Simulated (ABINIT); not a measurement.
Input of an ABINIT 10.8.3 (patched build) run:

run.abi

```
pp_dirpath "./"
pseudos "Fe.upf, B.upf"

acell 3*1.0
rprim
     5.7305224366     0.0000000000     0.0000000000
    -2.8652612183     4.9627780182     0.0000000000
     0.0000000000     0.0000000000     5.0150319502
ntypat 2
znucl 26 5
natom 3
typat 1 2 2
xred
     0.0000000000     0.0000000000     0.0000000000
     0.6666666700     0.3333333300     0.5000000000
     0.3333333300     0.6666666700     0.5000000000
chkprim 0
chksymtnons 0
tolsym 1.0e-6

ecut 45.0

kptopt 1
ngkpt 8 8 7
nshiftk 1
shiftk 0.0 0.0 0.0

ixc -116133

nband 16
occopt 3
tsmear 0.05 eV

nsppol 2
spinat
     0.0000000000     0.0000000000     3.0000000000
     0.0000000000     0.0000000000     0.0000000000
     0.0000000000     0.0000000000     0.0000000000

nstep 100
tolvrs 1.0e-10

iomode 3
prtwf 0
prtden 0
prteig 0
prtebands 0
enunit 1
```

Potentials or basis: PseudoDojo NC SR PBEsol v0.4.1 standard.

Run with:

```bash
$ mpirun --bind-to none -np 4 abinit run.abi > log 2>&1
```

Problem. What does it give for the band gap on the k mesh?

Solution. None (metal or under the smearing width).

Problem. What does it give for the site moments?

Solution. Fe +0.71; B +0.02 μB.

Problem. What does it give for the pressure?

Solution. -0.1 GPa.

Problem. What does it give for the net moment?

Solution. 0.76 μB per cell.

Caveat: a cell with one magnetic atom can't hold antiferromagnetic order, which such compounds often take.

Cost: the PBEsol single point behind this (3 atoms in its input) took 24 s of wall time on 4 MPI ranks of Arm Neoverse V2. The host was shared with other jobs, which can slow a run.
